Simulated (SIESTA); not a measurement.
The system is Ga2AsP.

```
CELL_PARAMETERS angstrom
1.96511 1.13456 6.41726
-1.96511 1.13456 6.41726
0.00000 -2.26911 6.41726
ATOMIC_POSITIONS crystal
As 0.87507 0.87507 0.87507
Ga 0.49751 0.49751 0.49751
Ga 0.00244 0.00244 0.00244
P 0.37498 0.37498 0.37498
```

The cell comes from a database or a generator and needn't be the stable form of this composition.

Base run:

```yaml
Program: SIESTA 5.4.2
Functional: LDA
Potentials_or_basis: PseudoDojo 0.4 standard (LDA files)
Basis: DZP (energy shift 0.003 Ry; two zetas on semicore shells)
Grid_cutoff: 800 Ry
Energy_shift: 0.003 Ry
k_mesh: 8 × 8 × 8
Occupations: fermi-dirac, width 0.05 eV
Spin: no spin polarisation
```

Its results: band gap on the k mesh 0.95 eV, direct; pressure -2.0 GPa; largest force 0.044 eV/Å.

Task: The run is repeated on the same cell with these changes: functional from LDA to PBEsol; potentials or basis from PseudoDojo 0.4 standard (LDA files) to PseudoDojo 0.4 standard (PBEsol files). What comes out?

Result: Band gap on the k mesh 1.07 eV, direct; pressure 0.3 GPa; largest force 0.062 eV/Å.

Caveats: the basis of atomic orbitals isn't converged, which shifts pressures, moduli and gaps.

Not every run made on this cell is shown here.

Time and hardware: one of the runs behind this, the PBEsol band structure (4 atoms in its input), took 9.1 min on one thread of Arm Neoverse V2. Launch command: `siesta < Ga2AsP.fdf > Ga2AsP.out 2>&1`. The host was shared with other jobs.
